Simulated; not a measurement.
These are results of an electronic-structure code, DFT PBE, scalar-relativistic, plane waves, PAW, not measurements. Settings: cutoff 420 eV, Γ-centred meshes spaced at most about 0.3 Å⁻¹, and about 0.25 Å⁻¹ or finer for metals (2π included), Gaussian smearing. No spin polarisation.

Each guess is relaxed in cell and atoms at zero pressure, on a coarse mesh first where it starts far from rest and then on a converged one. The steps can't lower the symmetry of the start, but it can rise. Energies are static (0 K, no zero-point motion).

Two unrelaxed guesses for LiTaS₂:

A.

```
Li Ta S
1.0
     3.52500    0.00000    0.00000
    -1.76250    3.05274    0.00000
     0.00000    0.00000    5.80775
Li Ta S
1 1 2
Cartesian
  0.0000 0.0000 0.0000
  0.0000 0.0000 2.9039
  0.0000 2.0352 4.3558
  1.7625 1.0176 1.4519
```

B.

```
Li Ta S
1.0
     4.76757    0.00000    0.00000
     0.00000    4.76757    0.00000
     0.00000    0.00000    4.76757
Li Ta S
1 1 2
Direct
  0.50000 0.50000 0.50000
  0.00000 0.00000 0.00000
  0.50000 0.00000 0.00000
  0.00000 0.50000 0.00000
```

Question: Do they relax into the same structure? If not, which is lower?

Answer: No. A ends lower, by 0.43 eV/atom. A: P-3m1 at 15.6 Å³/atom → P-3m1 at 16.0 Å³/atom; B: P4/mmm at 27.1 Å³/atom → P4/mmm at 18.8 Å³/atom. Counting S atoms around Li and Ta (those within 1.25 times the shortest such distance or 1.15 times the sum of covalent radii; the shortest distance is added where it is long for a bond), the end of A has Li 6, Ta 6 and the end of B has Li 8 from 2.9 Å, Ta 4. End of A. Conventional cell: a = 3.370 Å, c = 6.498 Å. Li has 6 S at 2.56 Å and 2 Ta at 3.25 Å; Ta has 6 S at 2.51 Å and 2 Li at 3.25 Å; around S lie 3 Ta at 2.51 Å and 3 Li at 2.56 Å. End of B. Conventional cell: a = 4.753 Å, c = 3.327 Å. Around Li lie 8 S at 2.90 Å and 2 Li at 3.33 Å; Ta has 4 S at 2.38 Å; around S lie 2 Ta at 2.38 Å and 4 Li at 2.90 Å.

Ends held by symmetry can be saddle points. Neither end is the lowest form computed: that has space group P6_3/mmc (No. 194), is reached from a Materials Project cell and lies 163 meV/atom below the better end. These runs have no spin–orbit coupling, which can matter for Ta. Some candidate types were left out of the draw beforehand, so a known form may be missing.
